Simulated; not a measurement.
The system is CoIr.

```
CELL_PARAMETERS angstrom
2.67464 0.00000 0.00000
-1.33732 2.31631 0.00000
0.00000 0.00000 4.10252
ATOMIC_POSITIONS crystal
Ir 0.66667 0.33333 0.50000
Co 0.00000 0.00000 0.00000
```

The cell comes from a database or a generator and needn't be the stable form of this composition.

```yaml
Program: an electronic-structure code
Task: relaxation of cell and atoms
Functional: HF
Potentials_or_basis: built-in PAW
Cutoff: "420 eV (not typed: the program's choice for these potentials)"
k_mesh: 6 × 6 × 4
Occupations: fermi-dirac, width 0.05 eV
Spin: collinear spin, ferromagnetic start
Starting_moments: "[0.6, 2.0] μB"
```

At the start: volume 12.71 Å³/atom.

**Question.** How do energy, volume and symmetry change on relaxing?

**Answer.** It ends after 8 steps and the volume is 15.17 Å³/atom (+19.4 %); space group P-6m2 (No. 187, to 0.05 Å); moment 3.14 μB per cell.

The path:
```csv
step,energy change (eV),largest force (eV/Å),volume (Å³)
1,0.0000,0.0000,25.42
2,-0.6151,0.0000,28.82
3,-0.6584,0.0000,29.98
4,-0.6591,0.0000,30.42
5,-0.6588,0.0000,30.46
6,-0.7029,0.0000,30.46
7,-0.7043,0.0000,30.35
8,-0.7033,0.0000,30.35
```

Final structure:
```
Ir Co
1.0
     2.86943    0.00000    0.00000
    -1.43471    2.48500    0.00000
     0.00000    0.00000    4.25569
Ir Co
1 1
Direct
  0.66667 0.33333 0.50000
  0.00000 0.00000 0.00000
```

Caveat: the k mesh is coarse (spacing up to 0.45 Å⁻¹), so the values aren't converged, least of all with exact exchange; the magnetic or orbital state may not be the lowest; the volume moved by over 15 %; the plane-wave basis is chosen anew once the cell has moved, so the energies of steps on either side of that aren't comparable; the pressure holds a Pulay correction of +1.7 GPa for the finite cutoff; the PAW data sets come from PBE, with cores solved anew for the run's functional, which leaves a small shift of forces and pressure.

Timing: the HF cell relaxation behind this (2 atoms in its input) took 2.4 min of wall time on one NVIDIA H100 GPU, with 2 threads of AMD EPYC 7R13 (Zen 3). The host was shared with other jobs. The program was a development build.
